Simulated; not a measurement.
## Electric field gradients in CsCdCl₃

```yaml
crystal:
  lattice:
    - [5.20000, 0.00000, 0.00000]
    - [0.00000, 5.20000, 0.00000]
    - [0.00000, 0.00000, 5.20000]
  atoms:
    - { symbol: Cs, position: [0.00000, 0.00000, 0.00000] }
    - { symbol: Cd, position: [0.50000, 0.50000, 0.50000] }
    - { symbol: Cl, position: [0.00000, 0.50000, 0.50000] }
    - { symbol: Cl, position: [0.50000, 0.00000, 0.50000] }
    - { symbol: Cl, position: [0.50000, 0.50000, 0.00000] }
```

Atom numbers follow the list: Cs1, Cd2, Cl3, Cl4, Cl5.

The cell is COD entry 1010123, as deposited and not checked against the literature; nothing was relaxed. It is an old determination, and later ones may differ.

All numbers are computed: DFT, PBE, all-electron PAW with datasets made for the crystal, scalar-relativistic; DFT, PBE, PAW with the program's default frozen-core files, scalar-relativistic.

For the crystal-made all-electron datasets (AE datasets): a Γ-centred 4×4×4 k mesh, Fermi–Dirac smearing of 0.03 eV, cutoff 240 eV (chosen by the program for this cell), no spin polarisation. PAW takes a cutoff of 420 eV at this cell. The runs share mesh, smearing and spin set-up.

No spin–orbit coupling: at heavy atoms the gradients can be off by tens of per cent for that reason.

Vzz is the principal value of largest size of the traceless field-gradient tensor, in 10²¹ V/m², and η = (Vxx − Vyy)/Vzz with |Vzz| ≥ |Vyy| ≥ |Vxx|.

```json
{"site": "Cs1", "site symmetry": "m-3m", "Vzz (η), AE datasets": "0 (under 0.004)", "Vzz (η), PAW": "0 (under 0.004)"}
{"site": "Cd2", "site symmetry": "m-3m", "Vzz (η), AE datasets": "0 (under 0.004)", "Vzz (η), PAW": "0 (under 0.004)"}
{"site": "Cl3", "site symmetry": "4/mm.m", "Vzz (η), AE datasets": "?", "Vzz (η), PAW": "?"}
```

Give the missing entry: row "Cl3", column "Vzz (η), PAW".

13.94 (η = 0.00).

Fill in "Vzz (η), AE datasets" for the row "Cl3".

13.83 (η = 0.00).

Of two timed runs behind this (inputs of 5 atoms), the shorter needed 34 s of wall time and the longer 42 s, on 2 threads (processor not recorded). The program was a development build.
